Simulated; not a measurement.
Spin-resolved density of states of GdP (Fm-3m)

The source of the geometry is a structure from the Materials Project; atoms and cell stay fixed.

Settings: PBE, 9×9×9 k mesh, Fermi–Dirac smearing of 0.05 eV. LAPW is all-electron LAPW. Site moments are integrated in spheres about the atoms.

The run was typed so:

```yaml
crystal:
  lattice:
    - [0.0, 2.8699375197, 2.8699375197]
    - [2.8699375197, 0.0, 2.8699375197]
    - [2.8699375197, 2.8699375197, 0.0]
  atoms:
    - { symbol: Gd, position: [0.0, 0.0, 0.0], spin: 6.9 }
    - { symbol: P, position: [0.5, 0.5, 0.5] }
magnetization:
  spin_polarized: true
kpoints:
  mp_grid: { grid: [9, 9, 9] }
scf:
  occupations: { method: fermi_dirac, width: 0.05 }
hamiltonian:
  xc: pbe
  pseudopotentials: { kind: all_electron, lapw: { basis_error: 0.001 } }
output:
  forces: true
  stress: true
  eigenvalues: false
  populations: true
  dos: { projected: true, de: 0.1, e_range: [-8, 5] }
```

Command: `dft run input.yaml --threads 1 --pin off --max-ram 3072MiB --backend cpu --events-out ev --progress --plain --runs-dir out`

Q: Give the density of states by spin, smoothed by a Gaussian of 0.15 eV.

A: 
```csv
E − E_F (eV),majority (states/eV/cell),minority (states/eV/cell)
-7.00,0.00,0.00
-6.75,0.00,0.00
-6.50,0.00,0.00
-6.25,0.00,0.00
-6.00,0.00,0.00
-5.75,0.00,0.00
-5.50,0.00,0.00
-5.25,0.00,0.00
-5.00,0.00,0.00
-4.75,0.00,0.00
-4.50,0.24,0.00
-4.25,6.95,0.00
-4.00,17.35,0.02
-3.75,3.66,0.13
-3.50,0.44,0.30
-3.25,0.65,0.55
-3.00,0.80,0.74
-2.75,0.75,0.78
-2.50,0.56,0.62
-2.25,0.62,0.47
-2.00,1.66,0.84
-1.75,1.99,2.35
-1.50,1.48,2.13
-1.25,1.04,1.41
-1.00,0.74,0.94
-0.75,0.53,0.51
-0.50,0.32,0.17
-0.25,0.16,0.03
0.00,0.11,0.03
0.25,0.11,0.11
0.50,0.13,0.33
0.75,0.18,1.60
1.00,0.24,9.10
1.25,0.32,13.42
1.50,0.40,3.24
1.75,0.44,0.53
2.00,0.50,0.45
2.25,0.63,0.48
2.50,0.76,0.49
2.75,0.68,0.54
3.00,0.65,0.67
3.25,0.79,0.76
3.50,1.14,0.66
3.75,1.39,0.62
4.00,1.51,0.76
4.25,1.61,1.04
4.50,1.37,1.26
```
Site moments (μB): Gd1 7.01, P2 -0.07. Cell moment 6.99 μB.

Löwdin populations of d and f shells (filled inner shells left out):

| shell | up | down |
| --- | --- | --- |
| Gd1 5d | 1.12 | 0.92 |
| Gd1 4f | 6.99 | 0.11 |

Further occupied bands lie below the window, the nearest with its top at -8.5 eV.

Without U a semilocal functional puts the f levels too near the Fermi level, which can change moments and the order of magnetic states; site and cell moments are spin moments. Spin–orbit coupling is left out although heavy atoms are present. With open f shells a run can end in a state that isn't the lowest. The magnetic state is the one that this cell and start allow. It needn't be the compound's measured order, which may need a larger cell or be absent.

Time and hardware: the run behind this (2 atoms in its input) took 21 s (wall time) on one thread of Arm Neoverse V2, with a peak memory of 0.42 GiB. The host was shared, and the program was a development build.
